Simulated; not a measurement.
## TiRh: relaxation of cell and atoms with PBE0

The system is TiRh.

```
Rh Ti
1.0
     3.11520    0.00000    0.00000
     0.00000    3.11520    0.00000
     0.00000    0.00000    3.11520
Rh Ti
1 1
Direct
  0.00000 0.00000 0.00000
  0.50000 0.50000 0.50000
```

The cell comes from a database or a generator and needn't be the stable form of this composition.

```json
{"Program": "unnamed code", "Task": "relaxation of cell and atoms", "Functional": "PBE0", "Potentials or basis": "built-in PAW", "Cutoff": "420 eV (not typed: the program's choice for these potentials)", "k mesh": "5 × 5 × 5", "Occupations": "fermi-dirac, width 0.05 eV", "Spin": "no spin polarisation"}
```

| Item | Value |
| --- | --- |
| Relaxed volume | 14.52 Å³/atom |
| Relaxed cell | a = 3.074 Å, b = 3.074 Å, c = 3.074 Å, α = 90.00°, β = 90.00°, γ = 90.00° |
| Space group after relaxing (to 0.05 Å) | Pm-3m (No. 221) |
| Energy gained by relaxing | 15.2 meV/atom |
| Ionic steps | 4 |
| Pressure after relaxing | 0.0 GPa |
| Band gap on the k mesh | none (metal or under the smearing width) |

Step by step:
```tsv
step	energy change (eV)	largest force (eV/Å)	volume (Å³)
1	0.0000	0.0000	30.23
2	-0.0310	0.0000	29.12
3	-0.0312	0.0000	29.04
4	-0.0305	0.0000	29.04
```

Final structure:
```
CELL_PARAMETERS angstrom
3.07374 0.00000 0.00000
0.00000 3.07374 0.00000
0.00000 0.00000 3.07374
ATOMIC_POSITIONS crystal
Rh 0.00000 0.00000 0.00000
Ti 0.50000 0.50000 0.50000
```

Levels at points of the mesh, in eV from the Fermi level:
```tsv
k point	band 11	band 12	band 13	band 14	band 15	band 16	band 17	band 18
(0.00, 0.00, 0.00)	-7.18	-3.95	-3.95	-3.95	1.43	1.43	3.30	3.30
```

It took 43 s on 1 × NVIDIA H100 80GB HBM3 with 2 threads of AMD EPYC 7R13 Processor (Zen 3), on a shared host, peak memory 1.6 GiB.

Caveat: the k mesh is coarse (spacing up to 0.40 Å⁻¹), so the values aren't converged, least of all with exact exchange; the plane-wave basis is chosen anew once the cell has moved, so the energies of steps on either side of that aren't comparable; the PAW data sets come from PBE, with cores solved anew for the run's functional, which leaves a small shift of forces and pressure.
